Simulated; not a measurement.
**Calculated with an electronic-structure code: LuZn, vacancy hop by nudged elastic band**

Run with:

```bash
dft run input.yaml --threads 4 --pin off --max-ram 8192MiB --backend cpu --events-out ev --progress --plain --runs-dir out
```

input.yaml:

```yaml
crystal:
  lattice:
    - [7.080982, 0.0, 0.0]
    - [0.0, 7.080982, 0.0]
    - [0.0, 0.0, 7.080982]
  atoms:
    - { symbol: Lu, position: [0.00391869, -0.00134617, -0.00157301] }
    - { symbol: Zn, position: [0.25067625, 0.24856684, 0.25079574] }
    - { symbol: Lu, position: [0.00173314, -0.00458582, 0.50151572] }
    - { symbol: Zn, position: [0.24959121, 0.25253668, 0.75128612] }
    - { symbol: Zn, position: [0.25236961, 0.74882278, 0.25268166] }
    - { symbol: Lu, position: [0.00215101, 0.4995717, 0.49804807] }
    - { symbol: Zn, position: [0.24893806, 0.75247381, 0.75017782] }
    - { symbol: Lu, position: [0.50145536, -0.00385725, -0.0027156] }
    - { symbol: Zn, position: [0.75304044, 0.25385513, 0.25159315] }
    - { symbol: Lu, position: [0.49549861, 0.00462429, 0.50100761] }
    - { symbol: Zn, position: [0.75237748, 0.24651922, 0.7502389] }
    - { symbol: Lu, position: [0.49811145, 0.49987934, -0.00527801] }
    - { symbol: Zn, position: [0.75466506, 0.74842774, 0.25080351] }
    - { symbol: Lu, position: [0.50208388, 0.50540685, 0.50429701] }
    - { symbol: Zn, position: [0.73957355, 0.75152128, 0.75364866] }
kpoints:
  mp_grid: { grid: [2, 2, 2] }
magnetization:
  spin_polarized: false
scf:
  occupations: { method: gaussian, width: 0.1 }
hamiltonian:
  pseudopotentials: { kind: paw }
  xc: pbe
basis:
  ecutwfc: 420
neb:
  images: 3
  relax_end_points: true
  climbing: true
  f_tol: 0.05
  max_iterations: 40
  order_check: false
  final_atoms:
    - { symbol: Lu, position: [0.00391869, -0.00134617, -0.00157301] }
    - { symbol: Zn, position: [0.25067625, 0.24856684, 0.25079574] }
    - { symbol: Lu, position: [0.00173314, -0.00458582, 0.50151572] }
    - { symbol: Zn, position: [0.24959121, 0.25253668, 0.75128612] }
    - { symbol: Zn, position: [0.25236961, 0.74882278, 0.25268166] }
    - { symbol: Lu, position: [0.00215101, 0.4995717, 0.49804807] }
    - { symbol: Zn, position: [0.24893806, 0.75247381, 0.75017782] }
    - { symbol: Lu, position: [0.50145536, -0.00385725, -0.0027156] }
    - { symbol: Zn, position: [0.75304044, 0.25385513, 0.25159315] }
    - { symbol: Lu, position: [0.49549861, 0.00462429, 0.50100761] }
    - { symbol: Zn, position: [0.75237748, 0.24651922, 0.7502389] }
    - { symbol: Lu, position: [0.99632448, 0.50401199, -0.0016037] }
    - { symbol: Zn, position: [0.75466506, 0.74842774, 0.25080351] }
    - { symbol: Lu, position: [0.50208388, 0.50540685, 0.50429701] }
    - { symbol: Zn, position: [0.73957355, 0.75152128, 0.75364866] }
```

Origin of the cell: a database entry, scaled a little.

The cell is 2×2×2 cells of LuZn with one Lu taken out; atom 12 (Lu) hops into the empty site, 3.53 Å away before the end points are relaxed. All atoms were shaken by about 0.02 Å first.

Output (shortened):

```
Warning: neb: disabling space-group detection — the band's intermediate images generally break the endpoint symmetry, so no spatial operation reduces the k-mesh or symmetrises the density, ex […]
Pseudopotentials: kind: paw
Pseudopotential: Lu, paw, valence charge 25, recommended cutoff 420 eV (normal), Lu.paw
Pseudopotential: Zn, paw, valence charge 12, recommended cutoff 420 eV (normal), Zn.paw
Functional definition: PBE
  exchange = pbe_x(kappa = kappa, mu = beta*pi^2/3)
  correlation = pbe_c(beta = beta)
parallel-image band execution: 3 concurrent image workers
NEB image 0
Crystal: 15 atoms, lattice volume = 355.043 Å³
Basis set: ecut = 420 eV, 6979 PW (Γ), exchange–correlation on 96×96×96 points (8 copies of the dense FFT grid, shifted against one another)
Bands: 163, of which v1, the nominal top of the filled ones, is band 136 counted from 1 (135 counted from 0)
[… 6 lines left out …]
Initial density: superposition of atomic densities (neutral atoms: chi_scale 0, normalization atom), corrected by the library's trained network
Functional: x = pbe(κ = 0.804, μ = 0.219515), c = pbe(β = 0.066725)
SCF iter   1: F=—  HF=-129681.146010 eV  Δρ=3.39e-3  dr2=1.28e-1  defer=10
SCF iter   2: F=—  HF=-129681.110745 eV  Δρ=2.21e-3  dr2=1.46e-2  defer=23
SCF iter   3: F=—  HF=-129681.118363 eV  Δρ=2.42e-3  dr2=1.57e-2  defer=23
[… 5 lines left out …]
SCF iter   9: F=—  HF=-129681.107302 eV  Δρ=8.56e-6  dr2=3.36e-7  defer=17
SCF iter  10: F=—  HF=-129681.107302 eV  Δρ=6.33e-6  dr2=1.58e-7
SCF iter  11: F=-129681.107302 eV  HF=-129681.107302 eV  Δρ=2.19e-6  dr2=2.50e-8
NEB iter   1: max|band force component| = 2.405e0 eV/Å  barrier→ = 3.2477 eV  barrier← = 3.2477 eV  Δτ_max = 0.2000 Å  (59 SCF iters)
NEB iter   2: max|band force component| = 1.080e0 eV/Å  barrier→ = 1.3928 eV  barrier← = 1.3928 eV  Δτ_max = 0.1987 Å  (30 SCF iters)
NEB iter   3: max|band force component| = 4.008e-1 eV/Å  barrier→ = 0.6145 eV  barrier← = 0.6145 eV  CI = image 2  Δτ_max = 0.1565 Å  (30 SCF iters)
NEB iter   4: max|band force component| = 1.075e-1 eV/Å  barrier→ = 0.4226 eV  barrier← = 0.4226 eV  CI = image 2  Δτ_max = 0.0576 Å  (30 SCF iters)
NEB iter   5: max|band force component| = 7.790e-2 eV/Å  barrier→ = 0.4065 eV  barrier← = 0.4065 eV  CI = image 2  Δτ_max = 0.1991 Å  (29 SCF iters)
NEB iter   6: max|band force component| = 5.320e-1 eV/Å  barrier→ = 0.3936 eV  barrier← = 0.3937 eV  CI = image 2  Δτ_max = 0.1002 Å  (33 SCF iters)
NEB iter   7: max|band force component| = 1.149e-1 eV/Å  barrier→ = 0.3915 eV  barrier← = 0.3915 eV  CI = image 2  Δτ_max = 0.0382 Å  (29 SCF iters)
NEB iter   8: max|band force component| = 4.450e-2 eV/Å  barrier→ = 0.3911 eV  barrier← = 0.3912 eV  CI = image 2  Δτ_max = 0.0000 Å  (25 SCF iters)
--- NEB band (5 images, 8 band iterations, 265 SCF iterations, 315 more in tests of the images' electronic states and relaxations of end points) ---
  forward barrier  = 0.391142 eV
  backward barrier = 0.391156 eV
  lagrangian_above_aufbau_ev (what the smearing adds, to first order; not taken off the barriers): saddle image -0.022762 eV, end points -0.009383 and -0.009303 eV
  climbing image's point = of an order that was not read
  energies are F+E_penalty+E_count in eV, relative to image 0
  image     s (Å)  Δ vs image 0  max|band force component| (eV/Å)
      0    0.0000      0.000000                                 —
      1    1.2707      0.107230                          4.287e-2
  *   2    2.5416      0.391142                          2.456e-2
      3    3.8136      0.107297                          4.450e-2
      4    5.0855     -0.000015                                 —
```

The converged band:

```tsv
image	path over all atoms (Å)	ΔF (eV)	Lu x	y	z (Å)
0	0.00	0.000	3.55	3.58	0.00
1	1.27	0.107	4.13	3.55	0.00
2	2.54	0.391	5.31	3.54	0.00
3	3.81	0.107	6.50	3.54	0.00
4	5.09	0.000	7.08	3.51	0.00
```

Relaxed start, forces in eV/Å:

```xyz
15
Lattice="7.081 0.000 0.000 0.000 7.081 0.000 0.000 0.000 7.081" Properties=species:S:1:pos:R:3:forces:R:3 pbc="T T T" image=0
Lu    0.002   -0.404    0.001    0.000   -0.003    0.000
Zn    1.427    1.919    1.426    0.000    0.000   -0.001
Lu    0.009    0.101    3.536    0.000    0.000    0.000
Zn    1.439    1.901    5.645   -0.001    0.000    0.001
Zn    1.943    5.283    1.944    0.000    0.001    0.000
Lu    0.002    3.578    3.545   -0.001    0.000    0.000
Zn    1.938    5.276    5.150    0.000    0.001    0.000
Lu    3.541    0.101    0.016    0.000    0.000   -0.001
Zn    5.652    1.909    1.432    0.001    0.000   -0.001
Lu    3.550   -0.040    3.562    0.000   -0.001   -0.001
Zn    5.642    1.893    5.641    0.001    0.000    0.001
Lu    3.545    3.578    0.001    0.000    0.000    0.000
Zn    5.146    5.282    1.942    0.000    0.001    0.000
Lu    3.542    3.311    3.540    0.000    0.001    0.000
Zn    5.151    5.274    5.151    0.000    0.001    0.000
```

Highest image (2), forces in eV/Å:

```xyz
15
Lattice="7.081 0.000 0.000 0.000 7.081 0.000 0.000 0.000 7.081" Properties=species:S:1:pos:R:3:forces:R:3 pbc="T T T" image=2
Lu   -0.064   -0.102    0.004   -0.002    0.003    0.000
Zn    1.616    1.857    1.684    0.005   -0.004    0.004
Lu    0.220   -0.110    3.545    0.022    0.002    0.000
Zn    1.619    1.857    5.405    0.004   -0.004   -0.004
Zn    1.925    5.228    1.684   -0.003    0.004    0.004
Lu   -0.077    3.561    3.546    0.003   -0.001    0.000
Zn    1.929    5.228    5.405   -0.004    0.004   -0.004
Lu    3.609    0.106    0.004    0.003   -0.002    0.000
Zn    5.410    1.483    2.054    0.003    0.007   -0.006
Lu    3.327    0.114    3.543   -0.025   -0.001    0.000
Zn    5.408    1.482    5.035    0.003    0.007    0.006
Lu    5.313    3.543    0.004    0.000    0.000    0.000
Zn    5.220    5.603    2.054   -0.003   -0.007   -0.007
Lu    3.622    3.525    3.544   -0.002    0.000    0.000
Zn    5.218    5.603    5.035   -0.003   -0.007    0.007
```

Relaxed end, forces in eV/Å:

```xyz
15
Lattice="7.081 0.000 0.000 0.000 7.081 0.000 0.000 0.000 7.081" Properties=species:S:1:pos:R:3:forces:R:3 pbc="T T T" image=4
Lu    0.000   -0.097    0.010    0.000    0.001    0.000
Zn    1.604    1.804    1.942    0.000    0.000    0.001
Lu    0.007    0.042    3.554    0.000    0.001   -0.001
Zn    1.608    1.809    5.151   -0.001   -0.001   -0.001
Zn    2.110    5.180    1.436   -0.002   -0.001    0.000
Lu    0.001    3.772    3.544    0.000    0.002    0.000
Zn    2.107    5.183    5.650   -0.001    0.000   -0.001
Lu    3.542    0.410    0.003    0.000    0.002    0.000
Zn    5.482    1.801    1.944    0.000    0.000    0.001
Lu    3.545   -0.097    3.542    0.000    0.000    0.000
Zn    5.479    1.806    5.149    0.001    0.000    0.000
Lu    7.081    3.508    0.004    0.000   -0.001    0.000
Zn    4.973    5.179    1.435    0.001   -0.001    0.001
Lu    3.542    3.508    3.544    0.000   -0.001    0.001
Zn    4.976    5.183    5.651    0.000   -0.001   -0.002
```

Barrier of this path: 0.39 eV forwards, 0.39 eV backwards, after 8 band iterations.

Caveats: no moments, though an odd count or open d shells may carry them; no spin-orbit coupling, though heavy elements are present; the k mesh is coarse if the cell is a metal; a small cell with a neutral vacancy and no spin, whose shape can make like sites unlike; the cell is held at a rescaled volume, and strain moves barriers; the hop was drawn among near neighbours and need not be the easiest path; few images and a loose tolerance, and neither the top nor the ends were tested for their order.

Time: 6.8 min on 4 threads of Intel(R) Xeon(R) Platinum 8488C (Sapphire Rapids), on a shared host, peak memory 2.4 GiB, from the program's own first density.
